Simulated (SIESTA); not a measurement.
InP under changes of volume

One of the cells (25.728 Å³/atom); the others are scaled copies at fixed shape and fractional positions:

```
In P
1.0
     4.16811    0.00000    0.00000
    -2.08406    3.60969    0.00000
     0.00000    0.00000    6.83999
In P
2 2
Cartesian
  0.0000 2.4065 0.0013
  2.0841 1.2032 3.4213
  0.0000 2.4065 2.5637
  2.0841 1.2032 5.9837
```

Measurements of this composition are mostly on another form, of space group No. 216.

```yaml
Program: SIESTA 5.4.2
Functional: LDA
Potentials_or_basis: PseudoDojo 0.4 standard (LDA files)
Basis: DZP (energy shift 0.003 Ry; two zetas on semicore shells)
Grid_cutoff: 500 Ry
Energy_shift: 0.003 Ry
k_mesh: 7 × 7 × 4
Occupations: fermi-dirac, width 0.05 eV
Spin: no spin polarisation
```

| volume (Å³/atom) | energy over the lowest point (meV/atom) | pressure (GPa) | gap on the mesh (eV) | largest force (eV/Å) |
| --- | --- | --- | --- | --- |
| 24.184 | 3.53 | 1.9 | 0.90 | 0.016 |
| 24.699 | 0.00 | 0.3 | 0.77 | 0.011 |
| 25.213 | 1.36 | -1.1 | 0.64 | 0.006 |
| 25.728 | 7.11 | -2.4 | 0.52 | 0.003 |
| 26.242 | 16.76 | -3.6 | 0.40 | 0.003 |
| 26.757 | 29.87 | -4.6 | 0.29 | 0.006 |
| 27.272 | ? | ? | ? | ? |

Task: What does the run at 27.272 Å³/atom give?

Result: Energy over the lowest point 46.03 meV/atom; pressure -5.4 GPa; gap on the mesh 0.18 eV; largest force 0.009 eV/Å.

Worked out: A Birch-Murnaghan fit of order 3 (a polynomial in V^(-2/3)) to the other rows has its minimum at 24.80 Å³/atom with B0 = V·E''(V) = 72 GPa and B' = 4.6 at fixed shape and positions, which overstates the stiffness. It gives 46.09 meV/atom at 27.272 Å³/atom, against the run's 46.03, and -dE/dV = -5.5 GPa, against -5.4. A straight line through the other rows of the gap, of slope -6.05 eV per unit of ln V (its deformation potential), extrapolates to 0.17 eV, against the run's 0.18.

Energies are extrapolated to zero smearing.

Caveats: spin-orbit coupling is left out, which moves the levels of the heavy elements; the basis of atomic orbitals isn't converged, which shifts pressures, moduli and gaps; an odd mesh through Γ misses points on the zone boundary, where band edges often lie (some runs).

Run times: 7 timed runs behind this (LDA single point; inputs of 4 atoms) took 30 to 38 s of wall time each (median 35 s), on one thread of AMD EPYC 9R45 (Zen 5). Launch command of the longest: `siesta InP.fdf > InP.out 2>&1`. The hosts were shared with other jobs.
